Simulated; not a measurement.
Clean, relaxed (110) surface of ZnSe, space group F-43m (No. 216) (top face towards +c; atoms held fixed, by place in the list: 1, 2, 3, 4):

```xyz
8
Lattice="3.9833 0.0000 0.0000 0.0000 5.6332 0.0000 0.0000 0.0000 22.9749" Properties=species:S:1:pos:R:3 pbc="T T T"
Zn    1.9916    2.8166    8.5000
Se    0.0000    1.4083    8.5000
Zn    0.0000    0.0000   10.4916
Se    1.9916    4.2249   10.4916
Zn    1.9916    2.8358   12.5741
Se    0.0000    1.4306   12.4836
Zn    0.0000   -0.3950   14.0006
Se    1.9916    4.1116   14.6317
```

Level of theory: DFT PBEsol, scalar-relativistic, plane waves, PAW. Cutoff 420 eV; k points 7×5×1 on the computed 8-atom cell (Γ-centred); Gaussian smearing, width 0.05 eV; no spin polarisation. The cell repeats along c with a dipole correction in the vacuum.

Zn (atom) is put at the top (Se) at (0.50, 0.73) site, one adsorbate per 22.4 Å², and relaxed. The adsorption energy is E(slab + adsorbate) − E(slab) − E(free adsorbate, spin-polarised where open-shell). Heights count from the highest slab atom after relaxation. Bonded neighbours lie within 1.25 times the sum of covalent radii (1.35 for H) and, on that scale, within 12 % of the closest. With the adsorbate the cell is lengthened along c to keep the vacuum.

(1) How strongly does it bind, and where does its anchoring atom end?

(2) How high does its anchoring atom sit over the highest slab atom, and what is the shortest contact with the surface?

(3) The clean slab's gap is 1.40 eV. What is it with the adsorbate?

Each end is the local minimum or symmetric point that its start leads to. The slab is only 6.0 Å thick, so the energies aren't converged with thickness.

Answers

(1) -0.12 eV; at (0.50, 0.94), 0 bonded neighbours.

(2) 3.11 Å; Zn–Se 3.34 Å.

(3) 1.04 eV.

Wall-clock times, where recorded: PBEsol single point, 5.6 s on one thread; PBEsol cell relaxation (2 atoms), 12 s on one thread; PBEsol relaxation (3 runs, 8 to 9 atoms), 38 s to 4.4 min each on 4 threads. They ran on Arm Neoverse V1 or Intel Xeon Platinum 8488C (Sapphire Rapids), where recorded. Launch command of the longest: `dft run input.yaml --threads 4 --pin off --max-ram 10240MiB --backend cpu --events-out ev --progress --plain --runs-dir out`. The times give a sense of scale, and aren't a controlled comparison. Some hosts were shared, and the program was a development build.
